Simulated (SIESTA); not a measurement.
Runs of SIESTA 5.4.2 on NbW. It takes space group Cmmm (No. 65, orthorhombic). Conventional cell: a = 3.235 Å, b = 4.547 Å, c = 4.598 Å, α = 90.00°, β = 90.00°, γ = 90.00°. W (site symmetry mmm) is surrounded by 4 W at 2.79 Å and 4 Nb at 2.81 Å. Around Nb (site symmetry mmm) lie 4 Nb at 2.79 Å and 4 W at 2.81 Å. The cell comes from a database or a generator and needn't be the stable form of this composition.

| task | level | potentials or basis | cell | gap on the mesh (eV) | pressure (GPa) | V0 of scaled cells (Å³/atom) | B0 (GPa) |
| --- | --- | --- | --- | --- | --- | --- | --- |
| equation of state | PBE | PseudoDojo 0.4 standard (PBE files), DZP (energy shift 0.003 Ry; two zetas on semicore shells) | as given | - | - | 17.13 | 239 |
| equation of state | PBEsol | PseudoDojo 0.4 standard (PBEsol files), DZP (energy shift 0.003 Ry; two zetas on semicore shells) | as given | - | - | (a) | 257 |
| single point | PBEsol | PseudoDojo 0.4 standard (PBEsol files), DZP (energy shift 0.003 Ry; two zetas on semicore shells) | as given | none | -4.1 | - | - |
| single point | PBE | PseudoDojo 0.4 standard (PBE files), DZP (energy shift 0.003 Ry; two zetas on semicore shells) | as given | none | 3.2 | - | - |
| equation of state | LDA | PseudoDojo 0.4 standard (LDA files), DZP (energy shift 0.003 Ry; two zetas on semicore shells) | as given | - | - | 16.30 | (b) |
| band structure | LDA | PseudoDojo 0.4 standard (LDA files), DZP (energy shift 0.003 Ry; two zetas on semicore shells) | as given | none | -9.1 | - | - |
| band structure | PBEsol | PseudoDojo 0.4 standard (PBEsol files), DZP (energy shift 0.003 Ry; two zetas on semicore shells) | as given | none | -4.1 | - | - |
| single point | PBEsol | PseudoDojo 0.4 standard (PBEsol files), DZP (energy shift 0.003 Ry; two zetas on semicore shells) | atoms moved at random, drawn with an rms of 0.05 Å | none | -4.1 | - | - |

Alike in all rows: no spin polarisation; k mesh 10 × 10 × 6; smearing fermi-dirac 0.05 eV; grid cutoff 800 Ry; energy shift 0.003 Ry.

Question: Estimate the missing entries.

Answer: (a) 16.63; (b) 269.

Caveats: short orbitals over semicore shells can move pressures by several GPa; the basis of atomic orbitals isn't converged, which shifts pressures, moduli and gaps; the cell was scaled at fixed shape and fractional positions, which overstates the stiffness of a crystal with free parameters, most of all of layers and chains (some runs); spin-orbit coupling is left out, which moves the levels of the heavy elements (some runs).

A k mesh can miss the band edges, and the runs leave out spin-orbit coupling on Nb, W.

A gap of «none» marks a metal or a gap under the smearing width.

Wall-clock times with 2 atoms in the input: LDA band structure, 79 s; PBE single point, 99 s; PBEsol band structure, 1.7 min; PBEsol single point (2 runs), 1.7 to 1.8 min each; LDA equation of state, 10 min; PBE equation of state, 11 min; PBEsol equation of state, 12 min. They ran on one thread of various Arm Neoverse and Intel Xeon processors. This isn't a like-for-like benchmark. The hosts were shared, so the times are rough.
